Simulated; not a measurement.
**Al2O3 (Cmc2_1), an elastic constant from a strain scan**

All numbers below come from an electronic-structure code, DFT r2SCAN, scalar-relativistic, plane waves, PAW. Cutoff 500 eV, Γ-centred 6×6×6 k-points, Gaussian smearing of 0.05 eV. No spin polarisation. Energies are free energies at this smearing, counted from the undisturbed cell; pressure is positive in compression.

The starting cell (relaxed at this level; this form isn't the usual structure):

```
CELL_PARAMETERS angstrom
4.83438 -2.75548 0.00000
4.83438 2.75548 0.00000
0.00000 0.00000 4.92964
ATOMIC_POSITIONS crystal
Al 0.99255 0.67128 0.93173
Al 0.32872 0.00745 0.93173
Al 0.67128 0.99255 0.43173
Al 0.00745 0.32872 0.43173
O 0.78090 0.21910 0.48913
O 0.89874 0.65906 0.58758
O 0.34094 0.10126 0.58758
O 0.65906 0.89874 0.08758
O 0.10126 0.34094 0.08758
O 0.21910 0.78090 0.98913
```

The cell is strained by ε times the Voigt pattern (1, 1, 0, 0, 0, 0) (xx, yy, zz, yz, xz, xy; engineering shear) with fractional coordinates fixed. The cell holds 10 atoms in V0 = 131.34 Å³. The stress column is τ = (1/V0) dE/dε, got from the stress tensor σ (compression positive) at each point as −det(1 + εP) σ : P(1 + εP)⁻¹, with P the pattern as a tensor.

```csv
ε,ΔE (meV/atom),τ (GPa)
-0.1000,472.313,-131.579
-0.0750,247.672,-88.964
-0.0500,102.759,-53.559
-0.0250,24.013,-24.217
0.0000,0.000,-0.001
0.0250,21.040,19.871
0.0500,78.925,36.054
0.0750,166.673,49.101
0.0875,219.857,54.599
0.1000,?,?
```

Which combination of elastic constants does this scan measure, and how large is it?

For small ε, τ = τ0 + Kε with K = pᵀCp, which for this pattern is C11 + C22 + 2 C12 in the Cartesian frame shown. The parabola through τ at ε = -0.0250, 0 and 0.0250 has slope K = 882 GPa at zero. The energies per cell, E = NΔE, of the same two points give K = 2[E(ε₊)/ε₊ − E(ε₋)/ε₋]/[(ε₊ − ε₋)V0] = 879 GPa, in agreement. These are clamped-ion values.

Predict the withheld row at ε = 0.1000 from the harmonic law, and compare.

ΔE = V0(τ0 ε + Kε²/2)/N = 361.400 meV/atom and τ = 88.18 GPa. The calculation gives 278.355 meV/atom and 59.48 GPa: the energy lies 23 % below the harmonic value, as bonds soften when stretched.

Forces appear on the atoms along this scan, and letting them relax would lower the energy and soften the response.

Cost: 10 runs of about 7.9 core-minutes in all, on Arm Neoverse V1 (shared hosts).